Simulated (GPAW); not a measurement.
MnSe:

```
Mn Se
1.0
     0.00000    2.91000    2.91000
     2.91000    0.00000    2.91000
     2.91000    2.91000    0.00000
Mn Se
1 1
Direct
  0.00000 0.00000 0.00000
  0.75000 0.75000 0.75000
```

Base run:

* Program: GPAW 26.7.0
* Functional: r2SCAN
* Potentials or basis: GPAW PAW data sets (gpaw-data 1.2.1)
* Cutoff: 600 eV
* Basis: pw
* k mesh: 6 × 6 × 6
* Occupations: gaussian, width 0.05 eV
* Spin: collinear spin, ferromagnetic start
* Starting moments: [4.0, 0.0] μB

Its results: pressure 3.5 GPa; site moments Mn +4.37; Se +0.05 μB.

Question: The run is repeated on the same cell with these changes: fixed moment from none to 4 μB. What comes out?

Answer: Pressure -3.9 GPa; site moments Mn +3.83; Se -0.07 μB.

Caveats: the PAW data sets were made with another functional, which shifts forces and pressure a little; a cell with one magnetic atom can't hold antiferromagnetic order, which such compounds often take; the total moment is fixed, so each spin has its own Fermi level (some runs).

Timing: of two timed runs behind this (r2SCAN single point; inputs of 2 atoms), the shorter took 2.4 min of wall time and the longer 2.7 min, on one thread of Intel Xeon Platinum 8259CL (Skylake/Cascade Lake). The hosts were shared with other jobs.
